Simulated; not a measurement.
**YAu: squeezing one contact**

Aim: change the length of one contact in YAu (Y1–Au2) by moving its two atoms, all else held, and follow energy and force. Methods of the runs shown: PAW. Its runs: shortest bond scaled by 1 (PAW); shortest bond scaled by 1.1 (PAW); shortest bond scaled by 0.94 (PAW); shortest bond scaled by 0.82 (PAW); shortest bond scaled by 0.58 (PAW and PAW (cutoff 800 eV)).

Method: DFT, PBEsol, PAW with the program's default frozen-core files, scalar-relativistic.

1 further run of the same task is left out (it didn't finish).

### Step 1. Starting point

The structure is cubic, space group Pm-3m (No. 221). Conventional cell: a = 3.559 Å, b = 3.559 Å, c = 3.559 Å, α = 90.00°, β = 90.00°, γ = 90.00°. Y (site symmetry m-3m) is surrounded by 8 Au at 3.08 Å. Au (site symmetry m-3m) has 8 Y at 3.08 Å as nearest neighbours.

Structure file:

```
Y Au
1.0
     3.55900    0.00000    0.00000
     0.00000    3.55900    0.00000
     0.00000    0.00000    3.55900
Y Au
1 1
Direct
  0.50000 0.50000 0.50000
  0.00000 0.00000 0.00000
```

Atoms are numbered in the order of the input: Y1, Au2.

### Step 2. Shortest bond scaled by 1, PAW

input.yaml

```yaml
crystal:
  lattice:
    - [3.559, 0.0, 0.0]
    - [0.0, 3.559, 0.0]
    - [0.0, 0.0, 3.559]
  atoms:
    - { symbol: "Y", position: [0.5, 0.5, 0.5] }
    - { symbol: Au, position: [0.0, 0.0, 0.0] }
kpoints:
  mp_grid: { grid: [9, 9, 9] }
scf:
  occupations: { method: fermi_dirac, width: 0.05 }
hamiltonian:
  xc: pbesol
  pseudopotentials: { kind: paw }
output:
  forces: true
  stress: true
  eigenvalues: true
  efg: { contact_densities: true }
  populations: true
  write_density: true
  write_potential: true
  elf: true
  volumetric_format: npy
```

Launch:

```bash
> dft run input.yaml --threads 1 --pin off --max-ram 2048MiB --backend cpu --events-out ev --progress --plain --runs-dir out
```

### Step 3. Shortest bond scaled by 1.1, PAW

input.yaml: that of step 2 with these lines changed.

```diff
@@ -6,4 +6,4 @@
   atoms:
-    - { symbol: "Y", position: [0.5, 0.5, 0.5] }
-    - { symbol: Au, position: [0.0, 0.0, 0.0] }
+    - { symbol: "Y", position: [0.525, 0.525, 0.525] }
+    - { symbol: Au, position: [-0.025, -0.025, -0.025] }
 kpoints:
@@ -21,5 +21 @@
   populations: true
-  write_density: true
-  write_potential: true
-  elf: true
-  volumetric_format: npy
```

### Step 4. Shortest bond scaled by 0.94, PAW

input.yaml: that of step 3 with these lines changed.

```diff
@@ -6,4 +6,4 @@
   atoms:
-    - { symbol: "Y", position: [0.525, 0.525, 0.525] }
-    - { symbol: Au, position: [-0.025, -0.025, -0.025] }
+    - { symbol: "Y", position: [0.485, 0.485, 0.485] }
+    - { symbol: Au, position: [0.015, 0.015, 0.015] }
 kpoints:
```

### Step 5. Shortest bond scaled by 0.82, PAW

input.yaml: that of step 4 with these lines changed.

```diff
@@ -6,4 +6,4 @@
   atoms:
-    - { symbol: "Y", position: [0.485, 0.485, 0.485] }
-    - { symbol: Au, position: [0.015, 0.015, 0.015] }
+    - { symbol: "Y", position: [0.455, 0.455, 0.455] }
+    - { symbol: Au, position: [0.045, 0.045, 0.045] }
 kpoints:
@@ -21 +21,5 @@
   populations: true
+  write_density: true
+  write_potential: true
+  elf: true
+  volumetric_format: npy
```

### Step 6. Shortest bond scaled by 0.58, PAW

input.yaml: that of step 5 with these lines changed.

```diff
@@ -6,4 +6,4 @@
   atoms:
-    - { symbol: "Y", position: [0.455, 0.455, 0.455] }
-    - { symbol: Au, position: [0.045, 0.045, 0.045] }
+    - { symbol: "Y", position: [0.395, 0.395, 0.395] }
+    - { symbol: Au, position: [0.105, 0.105, 0.105] }
 kpoints:
```

### Step 7. Shortest bond scaled by 0.58, PAW (cutoff 800 eV)

input.yaml: that of step 6 with these lines changed.

```diff
@@ -19,7 +19,3 @@
   eigenvalues: true
-  efg: { contact_densities: true }
-  populations: true
-  write_density: true
-  write_potential: true
-  elf: true
-  volumetric_format: npy
+basis:
+  ecutwfc: 800
```

(Steps that only read results are left out.)

Q: Predict the outcome of this session.

As calculated:

| quantity | value |
| --- | --- |
| force along the bond, positive apart, at 1.788 Å (PAW) | 38.32 eV/Å |
| force along the bond, positive apart, at 1.788 Å (PAW (cutoff 800 eV)) | 38.31 eV/Å |
| length at zero force (straight line) | 3.08 Å |

In words: At 1.79 Å the force along the bond is 38.32 eV/Å by PAW, and the energy stands 10.55 eV over the given length. A straight line between 3.08 and 3.39 Å puts zero force near 3.08 Å, a rough figure over so wide a step. There symmetry makes it vanish whatever the lattice constant, so this is no computed equilibrium length. With two atoms in the cell whole sublattices move, so the other contacts between the two sublattices change too; at scales over 1 some of them become the shortest. Spin-orbit coupling is left out, though the cell holds Au; in elements this heavy it can shift bands and gaps by tenths of an eV.

Timing: 6 timed runs behind this (inputs of 2 atoms) needed 5.1 to 21 s of wall time each (median 11 s), on one thread of Arm Neoverse V1. The hosts were shared, so the times are rough. The program was a development build.
